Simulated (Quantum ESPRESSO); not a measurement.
# MnRh (Pm-3m) in Quantum ESPRESSO: further runs

Runs on MnRh. Level: PBEsol. Tasks: single point, equation of state.

Program: Quantum ESPRESSO 7.5. These are calculated values, not measurements. Logs are shortened: lines on timing, memory, paths and dates and some standing lists are left out, and cuts for length are marked.

**1. The structure**

Symmetry: Pm-3m, No. 221, cubic system. The conventional cell has a = 3.044 Å, b = 3.044 Å, c = 3.044 Å, α = 90.00°, β = 90.00°, γ = 90.00°. Around Rh (site symmetry m-3m) lie 8 Mn at 2.64 Å. Around Mn (site symmetry m-3m) lie 8 Rh at 2.64 Å.

**2. Single point, PBEsol, collinear spin, ferromagnetic start, 13.26 Å³/atom**

File pw.in:

```
&CONTROL
  calculation = 'scf'
  prefix = 'pwscf'
  outdir = './tmp'
  pseudo_dir = './pseudo'
  tprnfor = .true.
  tstress = .true.
  disk_io = 'nowf'
/
&SYSTEM
  ibrav = 0
  nat = 2
  ntyp = 2
  ecutwfc = 45
  ecutrho = 360
  nbnd = 25
  occupations = 'smearing'
  smearing = 'fd'
  degauss = 0.00367493
  nspin = 2
  starting_magnetization(1) = 0.04
  starting_magnetization(2) = 0.2667
/
&ELECTRONS
  conv_thr = 4d-10
  electron_maxstep = 120
  mixing_beta = 0.3
/
ATOMIC_SPECIES
Rh   102.9055 rh_pbesol_v1.4.uspp.F.UPF
Mn    54.9380 mn_pbesol_v1.5.uspp.F.UPF
CELL_PARAMETERS angstrom
   2.9818601149    0.0000000000    0.0000000000
   0.0000000000    2.9818601149    0.0000000000
   0.0000000000    0.0000000000    2.9818601149
ATOMIC_POSITIONS crystal
Rh     0.5000000000    0.5000000000    0.5000000000
Mn     0.0000000000    0.0000000000    0.0000000000
K_POINTS automatic
9 9 9 0 0 0
```

Potentials or basis: GBRV 1.5 PBEsol.

The run is started by

```bash
$ OMP_NUM_THREADS=1 mpirun -n 2 pw.x -nk 2 -in pw.in > pw.out
```

pw.out:

```text
This program is part of the open-source Quantum ESPRESSO suite
     for quantum simulation of materials; please cite
[... 6 lines left out ...]
     using ibrav=0 with symmetry is DISCOURAGED, use correct ibrav instead

     K-points division:     npool     =       2
     Subspace diagonalization in iterative solution of the eigenvalue problem:
     a serial algorithm will be used

     G-vector sticks info
     --------------------
     sticks:   dense  smooth     PW     G-vecs:    dense   smooth      PW
     Sum         901     441    145                20479     7153    1357

     Using Slab Decomposition

     bravais-lattice index     =            0
     lattice parameter (alat)  =       5.6349  a.u.
     unit-cell volume          =     178.9198 (a.u.)^3
     number of atoms/cell      =            2
     number of atomic types    =            2
     number of electrons       =        30.00
     number of Kohn-Sham states=           25
     kinetic-energy cutoff     =      45.0000  Ry
     charge density cutoff     =     360.0000  Ry
     scf convergence threshold =      4.0E-10
     mixing beta               =       0.3000
     number of iterations used =            8  plain     mixing
     Exchange-correlation= SLA  PW   PSX  PSC
                           (   1   4  10   8   0   0   0)

     celldm(1)=   5.634899  celldm(2)=   0.000000  celldm(3)=   0.000000
     celldm(4)=   0.000000  celldm(5)=   0.000000  celldm(6)=   0.000000

     crystal axes: (cart. coord. in units of alat)
               a(1) = (   1.000000   0.000000   0.000000 )
               a(2) = (   0.000000   1.000000   0.000000 )
               a(3) = (   0.000000   0.000000   1.000000 )

     reciprocal axes: (cart. coord. in units 2 pi/alat)
               b(1) = (  1.000000  0.000000  0.000000 )
               b(2) = (  0.000000  1.000000  0.000000 )
               b(3) = (  0.000000  0.000000  1.000000 )

     PseudoPot. # 1 for Rh read from file:
     rh_pbesol_v1.4.uspp.F.UPF
     Pseudo is Ultrasoft + core correction, Zval = 15.0
     Generated by new atomic code, or converted to UPF format
     Using radial grid of  969 points,  7 beta functions with:
                l(1) =   0
                l(2) =   0
                l(3) =   1
                l(4) =   1
                l(5) =   2
                l(6) =   2
                l(7) =   2
     Q(r) pseudized with  8 coefficients,  rinner =    1.200   1.200   1.200
                                                       1.200   1.200

     PseudoPot. # 2 for Mn read from file:
     mn_pbesol_v1.5.uspp.F.UPF
     Pseudo is Ultrasoft + core correction, Zval = 15.0
     Generated by new atomic code, or converted to UPF format
     Using radial grid of  859 points,  6 beta functions with:
                l(1) =   0
                l(2) =   0
                l(3) =   1
                l(4) =   1
                l(5) =   2
                l(6) =   2
     Q(r) pseudized with  8 coefficients,  rinner =    0.950   0.950   0.950
                                                       0.950   0.950

     atomic species   valence    mass     pseudopotential
     Rh               15.00   102.90550     Rh( 1.00)
     Mn               15.00    54.93800     Mn( 1.00)

     Starting magnetic structure
     atomic species   magnetization
     Rh              0.040
     Mn              0.267

     48 Sym. Ops., with inversion, found

   Cartesian axes

     site n.     atom                  positions (alat units)
         1        Rh     tau(   1) = (   0.5000000   0.5000000   0.5000000  )
         2        Mn     tau(   2) = (   0.0000000   0.0000000   0.0000000  )

     number of k points=    35  Fermi-Dirac smearing, width (Ry)=  0.0037
                       cart. coord. in units 2pi/alat
        k(    1) = (   0.0000000   0.0000000   0.0000000), wk =   0.0013717
        k(    2) = (   0.0000000   0.0000000   0.1111111), wk =   0.0082305
        k(    3) = (   0.0000000   0.0000000   0.2222222), wk =   0.0082305
        k(    4) = (   0.0000000   0.0000000   0.3333333), wk =   0.0082305
        k(    5) = (   0.0000000   0.0000000   0.4444444), wk =   0.0082305
        k(    6) = (   0.0000000   0.1111111   0.1111111), wk =   0.0164609
[... 27 lines left out ...]
        k(   34) = (   0.3333333   0.4444444   0.4444444), wk =   0.0329218
        k(   35) = (   0.4444444   0.4444444   0.4444444), wk =   0.0109739

     Dense  grid:    20479 G-vectors     FFT dimensions: (  36,  36,  36)

     Smooth grid:     7153 G-vectors     FFT dimensions: (  25,  25,  25)

     Check: negative core charge=   -0.000011
     Generating pointlists ...
     new r_m :   0.3572 (alat units)  2.0130 (a.u.) for type    1
     new r_m :   0.3572 (alat units)  2.0130 (a.u.) for type    2

     Initial potential from superposition of free atoms

     starting charge      28.9998, renormalised to      30.0000

     negative rho (up, down):  2.830E-02 2.621E-02
     Starting wfcs are   25 randomized atomic wfcs

     Self-consistent Calculation

     iteration #  1     ecut=    45.00 Ry     beta= 0.30
     Davidson diagonalization with overlap
     ethr =  1.00E-02,  avg # of iterations =  3.9

     negative rho (up, down):  2.796E-02 2.713E-02
[... 139 lines left out ...]
     iteration # 13     ecut=    45.00 Ry     beta= 0.30
     Davidson diagonalization with overlap
     ethr =  5.26E-12,  avg # of iterations =  1.7

     negative rho (up, down):  2.674E-02 2.910E-02

     Magnetic moment per site  (integrated on atomic sphere of radius R)
     atom   1 (R=0.357)  charge= 12.9282  magn=  0.5481
     atom   2 (R=0.357)  charge= 13.4441  magn=  3.3612

     End of self-consistent calculation

 ------ SPIN UP ------------

          k = 0.0000 0.0000 0.0000 (   925 PWs)   bands (ev):

   -61.6180 -30.4552 -30.4552 -30.4552 -27.3862 -27.3862 -27.3862  10.7710
    13.3875  13.3875  16.2640  16.2640  16.2640  17.9916  17.9916  19.4444
    19.4444  19.4444  27.9458  27.9458  27.9458  35.4433  35.4433  38.0754
    39.2923
[... 234 lines left out ...]
   -61.6047 -30.4934 -30.4915 -30.4915 -27.5085 -27.5085 -27.5062  14.5834
    14.7375  14.7375  15.8293  15.8293  15.8628  17.9983  17.9983  18.7677
    18.7677  25.6084  27.0328  27.0328  27.4863  29.4703  29.4703  29.5759
    31.2030

 ------ SPIN DOWN ----------

          k = 0.0000 0.0000 0.0000 (   925 PWs)   bands (ev):

   -57.7547 -27.0451 -27.0451 -27.0451 -26.5445 -26.5445 -26.5445  11.2616
    14.4157  14.4157  17.4732  17.4732  17.4732  20.6708  20.6708  21.7598
    21.7598  21.7598  28.5491  28.5491  28.5491  36.6732  36.6732  39.2080
    39.5018
[... 234 lines left out ...]
   -57.7393 -27.0615 -27.0395 -27.0395 -26.7201 -26.7201 -26.6976  15.0220
    15.1363  15.1363  17.9241  17.9241  17.9745  19.6256  19.6256  21.6803
    21.6803  26.8621  28.1801  28.1801  28.8407  30.1311  30.3069  30.3069
    31.8079

     the Fermi energy is    19.1203 ev

!    total energy              =    -382.25374876 Ry
     estimated scf accuracy    <          1.4E-10 Ry
     smearing contrib. (-TS)   =      -0.00109894 Ry
     internal energy E=F+TS    =    -382.25264982 Ry

     The total energy is F=E-TS. E is the sum of the following terms:
     one-electron contribution =    -113.70685083 Ry
     hartree contribution      =      78.30854336 Ry
     xc contribution           =     -56.22711652 Ry
     ewald contribution        =    -290.62722582 Ry

     total magnetization       =     4.03 Bohr mag/cell
     absolute magnetization    =     4.07 Bohr mag/cell

     convergence has been achieved in  13 iterations

     negative rho (up, down):  2.674E-02 2.910E-02

     Forces acting on atoms (cartesian axes, Ry/au):

     atom    1 type  1   force =     0.00000000    0.00000000    0.00000000
     atom    2 type  2   force =     0.00000000    0.00000000    0.00000000

     Total force =     0.000000     Total SCF correction =     0.000000

     Computing stress (Cartesian axis) and pressure

     negative rho (up, down):  2.674E-02 2.910E-02
          total   stress  (Ry/bohr**3)                   (kbar)     P=       14.99
   0.00010191   0.00000000   0.00000000           14.99        0.00        0.00
   0.00000000   0.00010191   0.00000000            0.00       14.99        0.00
   0.00000000   0.00000000   0.00010191            0.00        0.00       14.99

=------------------------------------------------------------------------------=
   JOB DONE.
=------------------------------------------------------------------------------=
```

It took 15 s on 2 MPI ranks of Arm Neoverse V2, shared host; peak memory 0.28 GiB.

Results:

```yaml
Free_energy: -5200.8272 eV
Pressure: 1.5 GPa
Band_gap_on_the_k_mesh: none (metal or under the smearing width)
Net_moment: 4.03 μB per cell
Absolute_moment: 4.07 μB per cell
Site_moments: Rh +0.55; Mn +3.36 μB
Valence_electrons_inside_the_program's_atomic_spheres: Rh 12.93; Mn 13.44
```

**3. Single point, PBEsol, collinear spin, ferromagnetic start, 13.54 Å³/atom**

pw.in: that of step 2 with these lines changed.

```diff
@@ -32,5 +32,5 @@
 CELL_PARAMETERS angstrom
-   2.9818601149    0.0000000000    0.0000000000
-   0.0000000000    2.9818601149    0.0000000000
-   0.0000000000    0.0000000000    2.9818601149
+   3.0028598217    0.0000000000    0.0000000000
+   0.0000000000    3.0028598217    0.0000000000
+   0.0000000000    0.0000000000    3.0028598217
 ATOMIC_POSITIONS crystal
```

Potentials or basis: GBRV 1.5 PBEsol.

The run is started by

```bash
$ OMP_NUM_THREADS=1 mpirun -n 2 pw.x -nk 2 -in pw.in > pw.out
```

Run time: 15 s. Hardware: 2 MPI ranks of Arm Neoverse V2, shared host; peak memory 0.28 GiB.

Results (log left out):

| Property | Result |
| --- | --- |
| Free energy | -5200.8253 eV |
| Pressure | -2.9 GPa |
| Band gap on the k mesh | none (metal or under the smearing width) |
| Net moment | 4.05 μB per cell |
| Absolute moment | 4.09 μB per cell |
| Site moments | Rh +0.53; Mn +3.40 μB |
| Valence electrons inside the program's atomic spheres | Rh 12.96; Mn 13.45 |

**4. Single point, PBEsol, collinear spin, ferromagnetic start, 13.82 Å³/atom**

pw.in: that of step 3 with these lines changed.

```diff
@@ -32,5 +32,5 @@
 CELL_PARAMETERS angstrom
-   3.0028598217    0.0000000000    0.0000000000
-   0.0000000000    3.0028598217    0.0000000000
-   0.0000000000    0.0000000000    3.0028598217
+   3.0235698542    0.0000000000    0.0000000000
+   0.0000000000    3.0235698542    0.0000000000
+   0.0000000000    0.0000000000    3.0235698542
 ATOMIC_POSITIONS crystal
```

The run is started by

```bash
$ OMP_NUM_THREADS=1 mpirun -n 2 pw.x -nk 2 -in pw.in > pw.out
```

Wall time 16 s (2 MPI ranks of Arm Neoverse V2, shared host); peak memory 0.28 GiB.

It converged, with:

* Free energy: -5200.8090 eV
* Pressure: -6.7 GPa
* Band gap on the k mesh: none (metal or under the smearing width)
* Net moment: 4.07 μB per cell
* Absolute moment: 4.11 μB per cell
* Site moments: Rh +0.51; Mn +3.44 μB
* Valence electrons inside the program's atomic spheres: Rh 13.00; Mn 13.46

**5. Single point, PBEsol, collinear spin, ferromagnetic start, 14.10 Å³/atom**

pw.in: that of step 4 with these lines changed.

```diff
@@ -32,5 +32,5 @@
 CELL_PARAMETERS angstrom
-   3.0235698542    0.0000000000    0.0000000000
-   0.0000000000    3.0235698542    0.0000000000
-   0.0000000000    0.0000000000    3.0235698542
+   3.0440000000    0.0000000000    0.0000000000
+   0.0000000000    3.0440000000    0.0000000000
+   0.0000000000    0.0000000000    3.0440000000
 ATOMIC_POSITIONS crystal
```

The run is started by

```bash
$ OMP_NUM_THREADS=1 mpirun -n 2 pw.x -nk 2 -in pw.in > pw.out
```

Run time: 15 s. Hardware: 2 MPI ranks of Arm Neoverse V2, shared host; peak memory 0.3 GiB.

It converged, with:

```yaml
Free_energy: -5200.7801 eV
Pressure: -10.0 GPa
Band_gap_on_the_k_mesh: none (metal or under the smearing width)
Net_moment: 4.08 μB per cell
Absolute_moment: 4.13 μB per cell
Site_moments: Rh +0.50; Mn +3.48 μB
Valence_electrons_inside_the_program's_atomic_spheres: Rh 13.04; Mn 13.47
```

**6. Single point, PBEsol, collinear spin, ferromagnetic start, 14.38 Å³/atom**

pw.in: that of step 5 with these lines changed.

```diff
@@ -32,5 +32,5 @@
 CELL_PARAMETERS angstrom
-   3.0440000000    0.0000000000    0.0000000000
-   0.0000000000    3.0440000000    0.0000000000
-   0.0000000000    0.0000000000    3.0440000000
+   3.0641595279    0.0000000000    0.0000000000
+   0.0000000000    3.0641595279    0.0000000000
+   0.0000000000    0.0000000000    3.0641595279
 ATOMIC_POSITIONS crystal
```

Potentials or basis: GBRV 1.5 PBEsol.

The run is started by

```bash
$ OMP_NUM_THREADS=1 mpirun -n 2 pw.x -nk 2 -in pw.in > pw.out
```

Run time: 17 s. Hardware: 2 MPI ranks of Arm Neoverse V2, shared host; peak memory 0.3 GiB.

The run converged. Its results:

```yaml
Free_energy: -5200.7401 eV
Pressure: -13.0 GPa
Band_gap_on_the_k_mesh: none (metal or under the smearing width)
Net_moment: 4.09 μB per cell
Absolute_moment: 4.15 μB per cell
Site_moments: Rh +0.47; Mn +3.51 μB
Valence_electrons_inside_the_program's_atomic_spheres: Rh 13.07; Mn 13.48
```

**7. Single point, PBEsol, collinear spin, ferromagnetic start, 14.67 Å³/atom**

pw.in: that of step 6 with these lines changed.

```diff
@@ -32,5 +32,5 @@
 CELL_PARAMETERS angstrom
-   3.0641595279    0.0000000000    0.0000000000
-   0.0000000000    3.0641595279    0.0000000000
-   0.0000000000    0.0000000000    3.0641595279
+   3.0840572252    0.0000000000    0.0000000000
+   0.0000000000    3.0840572252    0.0000000000
+   0.0000000000    0.0000000000    3.0840572252
 ATOMIC_POSITIONS crystal
```

The run is started by

```bash
$ OMP_NUM_THREADS=1 mpirun -n 2 pw.x -nk 2 -in pw.in > pw.out
```

Run time: 18 s. Hardware: 2 MPI ranks of Arm Neoverse V2, shared host; peak memory 0.3 GiB.

Results (log left out):

```yaml
Free_energy: -5200.6900 eV
Pressure: -15.7 GPa
Band_gap_on_the_k_mesh: none (metal or under the smearing width)
Net_moment: 4.10 μB per cell
Absolute_moment: 4.16 μB per cell
Site_moments: Rh +0.45; Mn +3.55 μB
Valence_electrons_inside_the_program's_atomic_spheres: Rh 13.10; Mn 13.49
```

**8. Single point, PBEsol, collinear spin, ferromagnetic start, 14.95 Å³/atom**

pw.in: that of step 7 with these lines changed.

```diff
@@ -32,5 +32,5 @@
 CELL_PARAMETERS angstrom
-   3.0840572252    0.0000000000    0.0000000000
-   0.0000000000    3.0840572252    0.0000000000
-   0.0000000000    0.0000000000    3.0840572252
+   3.1037014315    0.0000000000    0.0000000000
+   0.0000000000    3.1037014315    0.0000000000
+   0.0000000000    0.0000000000    3.1037014315
 ATOMIC_POSITIONS crystal
```

The run is started by

```bash
$ OMP_NUM_THREADS=1 mpirun -n 2 pw.x -nk 2 -in pw.in > pw.out
```

Wall time 17 s (2 MPI ranks of Arm Neoverse V2, shared host); peak memory 0.3 GiB.

Results (log left out):

- Free energy: -5200.6313 eV
- Pressure: -18.0 GPa
- Band gap on the k mesh: none (metal or under the smearing width)
- Net moment: 4.10 μB per cell
- Absolute moment: 4.17 μB per cell
- Site moments: Rh +0.43; Mn +3.58 μB
- Valence electrons inside the program's atomic spheres: Rh 13.13; Mn 13.50

**9. Equation of state, PBEsol, collinear spin, ferromagnetic start**

Potentials or basis: GBRV 1.5 PBEsol.

This step only gathers the single runs of the series.

What came out:

- Equilibrium volume: 13.36 Å³/atom
- Bulk modulus: 207 GPa
- Pressure derivative of the bulk modulus: 4.8

Energy against volume, from the lowest point:
| volume (Å³/atom) | energy (meV/atom) |
| --- | --- |
| 13.257 | 0.00 |
| 13.539 | 0.96 |
| 13.821 | 9.10 |
| 14.103 | 23.53 |
| 14.385 | 43.56 |
| 14.667 | 68.58 |
| 14.949 | 97.95 |

**10. The reference run**

An earlier run on the cell as given: functional PBE; potentials or basis SSSP 1.3 efficiency PBE; cutoff 884 eV; density cutoff 10612 eV; k mesh 9 × 9 × 9; occupations fermi-dirac, width 0.05 eV; collinear spin, ferromagnetic start; starting moments [0.6, 4.0] μB.

* Pressure: -2.3 GPa
* Band gap on the k mesh: none (metal or under the smearing width)
* Net moment: 4.09 μB per cell
* Absolute moment: 4.17 μB per cell
* Site moments: Rh +0.52; Mn +3.49 μB
* Valence electrons inside the program's atomic spheres: Rh 15.06; Mn 13.47
